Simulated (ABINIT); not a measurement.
# GaAs (F-43m) in ABINIT: further runs, part 2 of 2

ABINIT 10.8.3 (patched build). The steps go on from the part before.

## Step 5: Band structure, LDA

File run.abi:

```
ndtset 2

pp_dirpath "./"
pseudos "As.hgh, Ga.hgh"

acell 3*1.0
rprim
     0.0000000000     5.3419722954     5.3419722954
     5.3419722954     0.0000000000     5.3419722954
     5.3419722954     5.3419722954     0.0000000000
ntypat 2
znucl 33 31
natom 2
typat 1 2
xcart
     8.0129584431     8.0129584431     8.0129584431
     0.0000000000     0.0000000000     0.0000000000

ecut 18.0

ixc 7

occopt 3
tsmear 0.05 eV

nstep 100

iomode 3
prtwf 0
prteig 0
prtebands 0
enunit 2
prtden1 1

kptopt1 1
ngkpt1 8 8 8
nshiftk1 1
shiftk1 0.0 0.0 0.0
nband1 8
tolvrs1 1.0e-10

iscf2 -2
getden2 1
nband2 12
nbdbuf2 2
tolwfr2 1.0e-12
kptopt2 -9
ndivsm2 5
prteig2 1
kptbounds2
     0.0000000000     0.0000000000     0.0000000000
     0.5000000000     0.0000000000     0.5000000000
     0.5000000000     0.2500000000     0.7500000000
     0.3750000000     0.3750000000     0.7500000000
     0.0000000000     0.0000000000     0.0000000000
     0.5000000000     0.5000000000     0.5000000000
     0.6250000000     0.2500000000     0.6250000000
     0.5000000000     0.2500000000     0.7500000000
     0.5000000000     0.5000000000     0.5000000000
     0.3750000000     0.3750000000     0.7500000000
```

Potentials or basis: HGH LDA.

On the command line:

```console
> abinit run.abi > log 2>&1
```

run.abo:

```text
.Version 10.8.3 of ABINIT
 DATASET    1 : space group F-4 3 m (#216); Bravais cF (face-center cubic)
================================================================================
 Values of the parameters that define the memory need for DATASET  1.
     intxc =       0    ionmov =       0      iscf =       7    lmnmax =       6
     lnmax =       6     mgfft =      30  mpssoang =       3    mqgrid =    3001
     natom =       2  nloc_mem =       1    nspden =       1   nspinor =       1
    nsppol =       1      nsym =      24    n1xccc =       0    ntypat =       2
    occopt =       3   xclevel =       1
       mpw =        1126          nfft =       27000          nkpt =          29
================================================================================
================================================================================

 DATASET    2 : space group F-4 3 m (#216); Bravais cF (face-center cubic)
================================================================================
[... 1278 lines left out ...]
 kpt#  87, nband= 12, wtk=  1.00000, kpt=  0.3750  0.3750  0.7500 (reduced coord)
  -7.02158   -3.24350   -0.45365    1.15730    5.31615    8.03399   11.34218   11.50481
  11.96902   13.97229   17.59128   19.02311

== END DATASET(S) ==============================================================
================================================================================

 -outvars: echo values of variables after computation  --------
            acell      1.0000000000E+00  1.0000000000E+00  1.0000000000E+00 Bohr
           etotal1    -8.6632501947E+00
            fcart1    -0.0000000000E+00 -0.0000000000E+00 -0.0000000000E+00
                      -0.0000000000E+00 -0.0000000000E+00 -0.0000000000E+00
            rprim      0.0000000000E+00  5.3419722954E+00  5.3419722954E+00
                       5.3419722954E+00  0.0000000000E+00  5.3419722954E+00
                       5.3419722954E+00  5.3419722954E+00  0.0000000000E+00
           strten1     1.6113835906E-04  1.6113835906E-04  1.6113835906E-04
                       0.0000000000E+00  0.0000000000E+00  0.0000000000E+00
           xangst      4.2402749971E+00  4.2402749971E+00  4.2402749971E+00
                       0.0000000000E+00  0.0000000000E+00  0.0000000000E+00
             xred      7.5000000000E-01  7.5000000000E-01  7.5000000000E-01
                       0.0000000000E+00  0.0000000000E+00  0.0000000000E+00
 Calculation completed.
```

Results:

```yaml
Free_energy: -235.7390 eV
Pressure: -4.7 GPa
Band_gap_on_the_k_mesh: 0.47 eV, direct
Band_gap_along_the_path: 0.47 eV, direct
Valence_electrons_inside_the_program's_atomic_spheres: As 2.45; Ga 1.11
```

Levels at the corners of the path, in eV from the valence-band top:
| point | band 1 | band 2 | band 3 | band 4 | band 5 | band 6 | band 7 | band 8 | band 9 |
| --- | --- | --- | --- | --- | --- | --- | --- | --- | --- |
| Γ | -12.67 | 0.00 | 0.00 | 0.00 | 0.47 | 3.80 | 3.80 | 3.80 | 7.54 |
| X | -10.34 | -6.80 | -2.62 | -2.62 | 1.44 | 1.65 | 10.19 | 10.19 | 10.95 |
| W | -10.30 | -6.61 | -3.51 | -3.29 | 4.69 | 4.72 | 5.44 | 6.03 | 11.00 |
| K | -10.39 | -6.61 | -3.82 | -2.21 | 1.95 | 4.67 | 7.98 | 8.14 | 8.60 |
| Γ | -12.67 | 0.00 | 0.00 | 0.00 | 0.47 | 3.80 | 3.80 | 3.80 | 7.54 |
| L | -11.05 | -6.61 | -1.11 | -1.11 | 0.98 | 4.69 | 4.69 | 7.77 | 10.37 |
| U | -10.39 | -6.61 | -3.82 | -2.21 | 1.95 | 4.67 | 7.98 | 8.14 | 8.60 |
| W | -10.30 | -6.61 | -3.51 | -3.29 | 4.69 | 4.72 | 5.44 | 6.03 | 11.00 |
| L | -11.05 | -6.61 | -1.11 | -1.11 | 0.98 | 4.69 | 4.69 | 7.77 | 10.37 |
| K | -10.39 | -6.61 | -3.82 | -2.21 | 1.95 | 4.67 | 7.98 | 8.14 | 8.60 |

Caveat: HGH potentials are hard and often keep d shells in the core, so these values are rough.

## Step 6: Equation of state, LDA-PZ

File run.abi:

```
ndtset 7
getwfk -1
scalecart1 3*0.9795861087
scalecart2 3*0.9864848297
scalecart3 3*0.9932883884
scalecart4 3*1.0000000000
scalecart5 3*1.0066227096
scalecart6 3*1.0131594038
scalecart7 3*1.0196128224

pp_dirpath "./"
pseudos "As.LDA_PW-JTH.xml, Ga.LDA_PW-JTH.xml"

acell 3.9977696088 3.9977696088 3.9977696088 Angstrom
rprim
     0.0000000000     0.7071067812     0.7071067812
     0.7071067812     0.0000000000     0.7071067812
     0.7071067812     0.7071067812     0.0000000000
ntypat 2
znucl 33 31
natom 2
typat 1 2
xred
     0.7500000000     0.7500000000     0.7500000000
     0.0000000000     0.0000000000     0.0000000000

ecut 462.593566 eV
pawecutdg 34.0

kptopt 1
ngkpt 8 8 8
nshiftk 1
shiftk 0.0 0.0 0.0

ixc 2

nband 18
occopt 3
tsmear 0.05 eV

nstep 100
tolvrs 1.0e-9

iomode 3
prtwf 1
prtden 0
prteig 0
prtebands 0
enunit 1
```

Potentials or basis: JTH PAW LDA v2.0.

On the command line:

```console
> abinit run.abi > log 2>&1
```

run.abo:

```text
.Version 10.8.3 of ABINIT
 DATASET    1 : space group F-4 3 m (#216); Bravais cF (face-center cubic)
================================================================================
 Values of the parameters that define the memory need for DATASET  1.
     intxc =       0    ionmov =       0      iscf =      17    lmnmax =      18
     lnmax =       6     mgfft =      30  mpssoang =       3    mqgrid =    3001
     natom =       2  nloc_mem =       2    nspden =       1   nspinor =       1
    nsppol =       1      nsym =      24    n1xccc =       1    ntypat =       2
    occopt =       3   xclevel =       1
       mpw =         982          nfft =       27000          nkpt =          29
 PAW method is used; the additional fine FFT grid is defined by:
   mgfftf=        40    nfftf =     64000
================================================================================
================================================================================
[... 71 lines left out ...]
 DATASET    7 : space group F-4 3 m (#216); Bravais cF (face-center cubic)
================================================================================
 Values of the parameters that define the memory need for DATASET  7.
     intxc =       0    ionmov =       0      iscf =      17    lmnmax =      18
     lnmax =       6     mgfft =      30  mpssoang =       3    mqgrid =    3001
     natom =       2  nloc_mem =       2    nspden =       1   nspinor =       1
    nsppol =       1      nsym =      24    n1xccc =       1    ntypat =       2
    occopt =       3   xclevel =       1
       mpw =        1101          nfft =       27000          nkpt =          29
 PAW method is used; the additional fine FFT grid is defined by:
[... 1406 lines left out ...]
            acell      7.5546896751E+00  7.5546896751E+00  7.5546896751E+00 Bohr
           etotal1    -1.9345306723E+02
           etotal2    -1.9345346904E+02
           etotal3    -1.9345353022E+02
           etotal4    -1.9345328367E+02
           etotal5    -1.9345276859E+02
           etotal6    -1.9345202588E+02
           etotal7    -1.9345106900E+02
            fcart1    -2.0099947390E-31 -2.0099947390E-31  6.0299842171E-31
                       2.0099947390E-31  2.0099947390E-31 -6.0299842171E-31
            fcart2     3.9918767439E-31  1.9959383719E-30 -2.7943137207E-30
                      -3.9918767439E-31 -1.9959383719E-30  2.7943137207E-30
            fcart3     4.9556678300E-31  4.9556678300E-31 -6.9379349620E-31
                      -4.9556678300E-31 -4.9556678300E-31  6.9379349620E-31
            fcart4    -0.0000000000E+00 -0.0000000000E+00 -0.0000000000E+00
                      -0.0000000000E+00 -0.0000000000E+00 -0.0000000000E+00
            fcart5    -1.9560088464E-31 -1.9560088464E-31  5.8680265391E-31
                       1.9560088464E-31  1.9560088464E-31 -5.8680265391E-31
[... 38 lines left out ...]
                       0.0000000000E+00  0.0000000000E+00  0.0000000000E+00
           xangst1     4.1537144872E+00  4.1537144872E+00  4.1537144872E+00
                       0.0000000000E+00  0.0000000000E+00  0.0000000000E+00
           xangst2     4.1829669613E+00  4.1829669613E+00  4.1829669613E+00
                       0.0000000000E+00  0.0000000000E+00  0.0000000000E+00
           xangst3     4.2118159212E+00  4.2118159212E+00  4.2118159212E+00
                       0.0000000000E+00  0.0000000000E+00  0.0000000000E+00
           xangst4     4.2402750001E+00  4.2402750001E+00  4.2402750001E+00
                       0.0000000000E+00  0.0000000000E+00  0.0000000000E+00
           xangst5     4.2683571100E+00  4.2683571100E+00  4.2683571100E+00
                       0.0000000000E+00  0.0000000000E+00  0.0000000000E+00
           xangst6     4.2960744910E+00  4.2960744910E+00  4.2960744910E+00
                       0.0000000000E+00  0.0000000000E+00  0.0000000000E+00
           xangst7     4.3234387606E+00  4.3234387606E+00  4.3234387606E+00
                       0.0000000000E+00  0.0000000000E+00  0.0000000000E+00
             xred      7.5000000000E-01  7.5000000000E-01  7.5000000000E-01
                       0.0000000000E+00  0.0000000000E+00  0.0000000000E+00
 Calculation completed.
```

What came out:

```yaml
Equilibrium_volume: 21.99 Å³/atom
Bulk_modulus: 74 GPa
Pressure_derivative_of_the_bulk_modulus: 5.2
```

Energy against volume, from the lowest point:
```tsv
volume (Å³/atom)	energy (meV/atom)
21.234	6.30
21.686	0.83
22.138	0.00
22.590	3.35
23.041	10.36
23.493	20.47
23.945	33.49
```

Caveat: pressures at fixed basis lie under the slope of the energies. Zero-point motion and thermal expansion aren't in these numbers.

## Step 7: Band structure, BP86

File run.abi:

```
# Datasets: ground state, then fixed potential
ndtset 2

# Pseudopotentials
pp_dirpath "./"
pseudos "As.GGA_PBE-JTH.xml, Ga.GGA_PBE-JTH.xml"

# Structure
acell 3.9977696088 3.9977696088 3.9977696088 Angstrom
rprim
     0.0000000000     0.7071067812     0.7071067812
     0.7071067812     0.0000000000     0.7071067812
     0.7071067812     0.7071067812     0.0000000000
ntypat 2
znucl 33 31
natom 2
typat 1 2
xred
     0.7500000000     0.7500000000     0.7500000000
     0.0000000000     0.0000000000     0.0000000000

# Plane-wave basis
ecut 17.0
pawecutdg 34.0

# Exchange and correlation
ixc -106132

# Bands and occupations
occopt 3
tsmear 0.00183747

# SCF cycle
nstep 100

# Output
iomode 3
prtwf 0
prteig 0
prtebands 0
prtden1 1

# Dataset 1
kptopt1 1
ngkpt1 8 8 8
nshiftk1 1
shiftk1 0.0 0.0 0.0
nband1 18
tolvrs1 1.0e-9

# Dataset 2: bands along G-X-W-K-G-L-U-W-L-K
iscf2 -2
getden2 1
nband2 22
nbdbuf2 2
tolwfr2 1.0e-12
kptopt2 -9
ndivsm2 8
prteig2 1
kptbounds2
     0.0000000000     0.0000000000     0.0000000000
     0.5000000000     0.0000000000     0.5000000000
     0.5000000000     0.2500000000     0.7500000000
     0.3750000000     0.3750000000     0.7500000000
     0.0000000000     0.0000000000     0.0000000000
     0.5000000000     0.5000000000     0.5000000000
     0.6250000000     0.2500000000     0.6250000000
     0.5000000000     0.2500000000     0.7500000000
     0.5000000000     0.5000000000     0.5000000000
     0.3750000000     0.3750000000     0.7500000000
```

Potentials or basis: JTH PAW PBE v2.0.

On the command line:

```console
> abinit run.abi > log 2>&1
```

run.abo:

```text
.Version 10.8.3 of ABINIT
 DATASET    1 : space group F-4 3 m (#216); Bravais cF (face-center cubic)
================================================================================
 Values of the parameters that define the memory need for DATASET  1.
     intxc =       0    ionmov =       0      iscf =      17    lmnmax =      18
     lnmax =       6     mgfft =      30  mpssoang =       3    mqgrid =    3001
     natom =       2  nloc_mem =       2    nspden =       1   nspinor =       1
    nsppol =       1      nsym =      24    n1xccc =       1    ntypat =       2
    occopt =       3   xclevel =       2
       mpw =        1036          nfft =       27000          nkpt =          29
 PAW method is used; the additional fine FFT grid is defined by:
   mgfftf=        40    nfftf =     64000
================================================================================
================================================================================

[... 2025 lines left out ...]
  -1.13428   -1.13422   -1.13421   -1.13397   -1.13393   -0.39115   -0.38618   -0.38592
  -0.38510   -0.38438   -0.22019   -0.08575    0.01745    0.07573    0.23109    0.32881
   0.44996    0.45430    0.47720    0.54898    0.68282    0.73264

== END DATASET(S) ==============================================================
================================================================================

 -outvars: echo values of variables after computation  --------
            acell      7.5546896751E+00  7.5546896751E+00  7.5546896751E+00 Bohr
           etotal1    -1.9311570064E+02
            fcart1    -0.0000000000E+00 -0.0000000000E+00 -0.0000000000E+00
                      -0.0000000000E+00 -0.0000000000E+00 -0.0000000000E+00
            rprim      0.0000000000E+00  7.0710678120E-01  7.0710678120E-01
                       7.0710678120E-01  0.0000000000E+00  7.0710678120E-01
                       7.0710678120E-01  7.0710678120E-01  0.0000000000E+00
           strten1    -1.1713433444E-04 -1.1713433444E-04 -1.1713433444E-04
                       0.0000000000E+00  0.0000000000E+00  0.0000000000E+00
           xangst      4.2402750001E+00  4.2402750001E+00  4.2402750001E+00
                       0.0000000000E+00  0.0000000000E+00  0.0000000000E+00
             xred      7.5000000000E-01  7.5000000000E-01  7.5000000000E-01
                       0.0000000000E+00  0.0000000000E+00  0.0000000000E+00
 Calculation completed.
```

What came out:

```
Free energy                                           : -5254.9459 eV
Pressure                                              : 3.4 GPa
Band gap on the k mesh                                : 0.42 eV, direct
Band gap along the path                               : 0.42 eV, direct
Valence electrons inside the program's atomic spheres : As 12.74; Ga 11.09
```

Levels at the corners of the path, in eV from the valence-band top:
```tsv
point	band 11	band 12	band 13	band 14	band 15	band 16	band 17	band 18
Γ	-12.74	0.00	0.00	0.00	0.42	3.74	3.74	3.74
X	-10.26	-6.83	-2.66	-2.66	1.50	1.67	10.13	10.13
W	-10.21	-6.64	-3.51	-3.32	4.59	4.76	5.40	6.08
K	-10.30	-6.64	-3.83	-2.25	1.98	4.64	7.94	8.06
Γ	-12.74	0.00	0.00	0.00	0.42	3.74	3.74	3.74
L	-10.99	-6.63	-1.14	-1.14	0.97	4.66	4.66	7.80
U	-10.30	-6.64	-3.83	-2.25	1.98	4.64	7.94	8.06
W	-10.21	-6.64	-3.51	-3.32	4.59	4.76	5.40	6.08
L	-10.99	-6.63	-1.14	-1.14	0.97	4.66	4.66	7.80
K	-10.30	-6.64	-3.83	-2.25	1.98	4.64	7.94	8.06
```

Caveat: the PAW data sets were made with another functional, which shifts forces and pressure a little.

## Step 8: The runs side by side

```tsv
task	level	potentials or basis	gap on the mesh (eV)	pressure (GPa)
band structure	RPBE	JTH PAW PBE v2.0 sp	0.65	5.4
band structure	revPBE	JTH PAW PBE v2.0	0.60	4.6
equation of state	HCTH407	JTH PAW PBE v2.0 sp	-	-
equation of state	LDA-PZ	JTH PAW LDA v2.0	-	-
band structure	BP86	JTH PAW PBE v2.0	0.42	3.4
```

Alike in all rows: no spin polarisation; cell as given; k mesh 8 × 8 × 8; cutoff (eV) 463; smearing fermi-dirac 0.05 eV.

Caveats: the PAW data sets were made with another functional, which shifts forces and pressure a little (some runs); this set keeps more shells in the core, which shifts pressures and gaps (some runs); pressures at fixed basis lie under the slope of the energies (some runs); the minimum lies near or beyond the end of the volumes run (some runs).

Absolute energies hang on the potentials; compare differences alone.

## Step 9: Against experiment

Step 2. A measured gap of GaAs is 1.412 eV (direct; 300 K; “Evidence of valence band perturbations in GaAsN/GaAs(001): A combined variable-angle spectroscopic ellipsometry and modulated photoreflectance investigation”, 2008, arxiv:0805.2212); the calculated 0.65 eV misses it by -0.76 eV. 3 values of this kind are on record (1.412 to 1.51 eV); this one was drawn at random among those near their median, those with a stated uncertainty first. Spin-orbit coupling on As, Ga is left out. The value is that of RPBE, without temperature or zero-point motion. Semilocal functionals fall short of measured gaps as a rule.

Step 3. Measured gap of GaAs: 1.418 eV (direct; 300 K; “Evidence of valence band perturbations in GaAsN/GaAs(001): A combined variable-angle spectroscopic ellipsometry and modulated photoreflectance investigation”, 2008, arxiv:0805.2212). This calculation gives 0.60 eV (-0.82 eV). 3 values of this kind are on record (1.412 to 1.51 eV); this one was drawn at random among those near their median, those with a stated uncertainty first. Spin-orbit coupling on As, Ga is left out. The value is that of revPBE, without temperature or zero-point motion. Semilocal functionals fall short of measured gaps as a rule.

Step 7. Measured gap of GaAs: 1.418 eV (direct; 300 K; “Evidence of valence band perturbations in GaAsN/GaAs(001): A combined variable-angle spectroscopic ellipsometry and modulated photoreflectance investigation”, 2008, arxiv:0805.2212). This calculation gives 0.42 eV (-0.99 eV). 3 values of this kind are on record (1.412 to 1.51 eV); this one was drawn at random among those near their median, those with a stated uncertainty first. Spin-orbit coupling on As, Ga is left out. The value is that of BP86, without temperature or zero-point motion.
